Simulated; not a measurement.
Runs of the program on TaCuN2. It takes space group R-3m (No. 166, trigonal). Conventional cell: a = 3.136 Å, b = 3.136 Å, c = 17.438 Å, α = 90.00°, β = 90.00°, γ = 120.00°. Around Ta (site symmetry -3m) lie 6 N at 1.99 Å. Cu (site symmetry -3m) has 2 N at 2.08 Å as nearest neighbours. N (site symmetry 3m) has 3 Ta at 1.99 Å and 1 Cu at 2.08 Å as nearest neighbours.

| cell | target pressure (GPa) | gap on the mesh (eV) | pressure (GPa) |
| --- | --- | --- | --- |
| relaxed to 20 GPa | 20 | 0.16 | 20.0 |
| relaxed to 10 GPa | 10 | 0.27 | 10.0 |
| relaxed to 2 GPa | 2 | 0.35 | 2.0 |
| relaxed to 5 GPa | 5 | 0.32 | 5.0 |
| relaxed | 0 | (a) | 0.0 |
| relaxed to 30 GPa | 30 | (b) | 30.0 |

Alike in all rows: task relaxation of cell and atoms; level PBEsol; potentials or basis built-in PAW; no spin polarisation; k mesh 10 × 10 × 10; cutoff (eV) 420; smearing fermi-dirac 0.05 eV.

Problem. Estimate the missing entries.

Solution. (a) 0.37; (b) 0.05.

Caveats: the plane-wave basis is chosen anew once the cell has moved, so the energies of steps on either side of that aren't comparable; spin-orbit coupling is left out, which moves the levels of the heavy elements; the PAW data sets come from PBE, with cores solved anew for the run's functional, which leaves a small shift of forces and pressure.

A k mesh can miss the band edges, and the runs leave out spin-orbit coupling on Ta.

Time and hardware: 6 timed runs behind this (PBEsol cell relaxation; inputs of 4 atoms) needed 41 to 48 s of wall time each (median 42 s), on 2 threads of Arm Neoverse V1. Launch command: `dft run input.yaml --threads 2 --pin off --max-ram 5632MiB --backend cpu --events-out ev --progress --plain --runs-dir out`. The hosts were shared with other jobs. The program was a development build.
